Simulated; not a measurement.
**SnS (Pnma): optical spectrum from a Python script**

Where does SnS (Pnma) absorb light? A script is to give an optical spectrum; the system is SnS (Pnma).

All numbers are computed with an electronic-structure code, driven from Python. Level of theory: DFT PBE, plane waves, PAW.

**1. The structure**

The structure is orthorhombic, space group Pnma (No. 62). Conventional cell: a = 11.200 Å, b = 3.987 Å, c = 4.334 Å, α = 90.00°, β = 90.00°, γ = 90.00°. Around Sn (site symmetry m) lie 3 S at 2.63 to 2.67 Å. S (site symmetry m) has 3 Sn at 2.63 to 2.67 Å as nearest neighbours.

The script holds or builds the structure itself.

**2. Script**

Contents of optics_sns.py:

```python
"""Dielectric function of SnS against photon energy."""

import dft as az
import numpy as np
from pymatgen.core import Lattice, Structure
from pymatgen.io.ase import AseAtomsAdaptor


def main() -> None:
    pmg_structure = Structure(
        Lattice([(11.2, 0.0, 0.0), (0.0, 3.987, 0.0), (0.0, 0.0, 4.334)]),
        ["Sn", "Sn", "Sn", "Sn", "S", "S", "S", "S"],
        [
            (0.1194, 0.25, 0.1198),
            (0.3806, 0.75, 0.6198),
            (0.6194, 0.25, 0.3802),
            (0.8806, 0.75, 0.8802),
            (0.8508, 0.25, 0.4793),
            (0.6492, 0.75, 0.9793),
            (0.3508, 0.25, 0.0207),
            (0.1492, 0.75, 0.5207),
        ],
    )
    crystal = az.Crystal.from_ase(AseAtomsAdaptor.get_atoms(pmg_structure))

    calculation = (
        crystal.calculation()
        .functional(az.Functional.PBE)
        .basis(19 * az.Ha)
        .kpoints(mesh=(2, 6, 5))  # sampling of the Brillouin zone
        .occupations("cold", width=0.01)
        .optics(energy_step=0.1, nscf_kmesh=(3, 7, 6))
    )
    result = calculation.run(threads=1)
    spectra = result.optics()
    energy, filling = np.asarray(spectra.photon_energy_ev), spectra.band_filling
    gapped = filling.kind == "insulating"
    eps1 = np.asarray(filling.eps1 if gapped else filling.eps1_interband)[:3].mean(axis=0)
    eps2 = np.asarray(filling.eps2 if gapped else filling.eps2_interband)[:3].mean(axis=0)
    print("filling:", filling.kind, "- valid up to", round(spectra.valid_up_to_ev, 2), "eV,", spectra.n_bands, "bands")
    top = min(10, spectra.valid_up_to_ev)
    # mean of xx, yy and zz; between bands only where the bands are partly filled
    print("E (eV)    eps1      eps2")
    for e in np.arange(0.5, top + 0.01, 0.5):
        print(f"{e:5.1f} {np.interp(e, energy, eps1):9.3f} {np.interp(e, energy, eps2):9.3f}")
    if gapped:
        print("eps_inf, bands beyond those summed included:", np.round(filling.eps_inf[:3], 3))
    print("f-sum electrons:", np.round(filling.get("f_sum_n_eff"), 3))


if __name__ == "__main__":
    main()
```

**3. The calls as engine input**

The engine receives this input:

```yaml
crystal:
  lattice:
    - [11.2, 0.0, 0.0]
    - [0.0, 3.987, 0.0]
    - [0.0, 0.0, 4.334]
  atoms:
    - { symbol: Sn, position: [0.1194, 0.25, 0.11979999999999999] }
    - { symbol: Sn, position: [0.3806, 0.75, 0.6198] }
    - { symbol: Sn, position: [0.6194, 0.25, 0.3802] }
    - { symbol: Sn, position: [0.8806, 0.75, 0.8802] }
    - { symbol: S, position: [0.8508, 0.25, 0.47929999999999995] }
    - { symbol: S, position: [0.6492, 0.75, 0.9793] }
    - { symbol: S, position: [0.3508, 0.25, 0.0207] }
    - { symbol: S, position: [0.1492, 0.75, 0.5207] }
basis:
  ecutwfc: 517.016338673772
kpoints:
  mp_grid:
    grid: [2, 6, 5]
hamiltonian:
  xc: pbe
scf:
  occupations:
    method: cold
    width: 0.01
output:
  optics:
    de: 0.1
    nscf_kmesh:
      grid: [3, 7, 6]
```

**4. The run**

Run with:

```bash
> python optics_sns.py
```

Q: Predict the main results. Wanted: free energy; gap on the mesh; spectrum valid up to.

**Answer**, as computed:

```
            quantity                                value
         free energy  -27708.6657 eV (-3463.5832 eV/atom)
     gap on the mesh                              0.84 eV
spectrum valid up to                              2.77 eV
```

In words: The spectrum is that of independent particles, from transitions between bands: no excitons. The bands solved make it valid up to 2.77 eV only. On the mesh the gap is 0.84 eV; the true edges may lie between its points. A measured gap of SnS is 1.28 eV (direct; 300 K; “Accessing valley degree of freedom in bulk Tin(II) sulfide at room temperature”, 2018, pmc:5899090); the calculated 0.84 eV misses it by -34.2 %. 4 values of this kind are on record (1.09 to 1.28 eV); this one was drawn at random among those near their median. Semilocal functionals underestimate gaps, which is the main cause of such a shortfall; excitons and temperature, left out, lower measured gaps and so can't explain it. What to keep in mind:
- Averages over directions belong to no single polarisation, least of all in layered crystals.
- Independent-particle spectra on Kohn-Sham bands hold no excitons.

**Sources of the measured values.**

From “Accessing valley degree of freedom in bulk Tin(II) sulfide at room temperature”, 2018, pmc:5899090, for a bulk crystal of SnS at 300 K: band gap 1.28 eV (direct).

Run times: of two timed runs behind this (inputs of 8 atoms), the shorter needed 3.6 min of wall time and the longer 3.7 min, on one thread of Intel Xeon Platinum 8259CL (Skylake/Cascade Lake). The hosts were shared with other jobs. The program was a development build.
